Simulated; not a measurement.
ZrTiN₂ (R-3m): electronic heat capacity and spin susceptibility from the density of states

Method: DFT PBE, scalar-relativistic, plane waves, PAW.

Settings: cutoff 420 eV, Γ-centred mesh 15×15×15 on the computed 4-atom cell, Gaussian smearing of 0.10 eV; no spin polarisation.

Relaxed cell: R-3m, a = 3.139 Å, b = 3.139 Å, c = 15.292 Å, α = 90.00°, β = 90.00°, γ = 120.00°, 4 atoms in the primitive cell. Whether it is the stable form of this composition wasn't checked.

The density of states at the Fermi level is 1.602 states/eV in the cell of 4 atoms (1 formula unit; both spins, tetrahedra on a 23×23×23 mesh).

Problem. What Sommerfeld coefficient and Pauli susceptibility does this give?

Solution. Per formula unit N(E_F) = 1.602 states/eV. γ = (π²/3) k_B² N(E_F) N_A = 2.357 mJ/(mol K²) per state/eV, so γ = 3.8 mJ/(mol K²), a mole of formula units. χ_P = μ_B² N(E_F) N_A = 3.23×10⁻⁵ emu/mol per state/eV gives 5.2×10⁻⁵ emu/mol. This is the bare band result: a measured γ of the same phase is as a rule larger by a factor 1 + λ from phonons and spin fluctuations, the spin part of χ is larger by the Stoner factor, and a measured χ also holds orbital and core terms. N(E_F) at one energy is sensitive to the mesh where the density of states has sharp peaks.

A ferromagnetic start lost its moments in a first run, so spin was left out; other magnetic orders weren't tried.

The PBE single point behind this (4 atoms in its input) took 77 s of wall time on one thread (processor not recorded). The program was a development build.
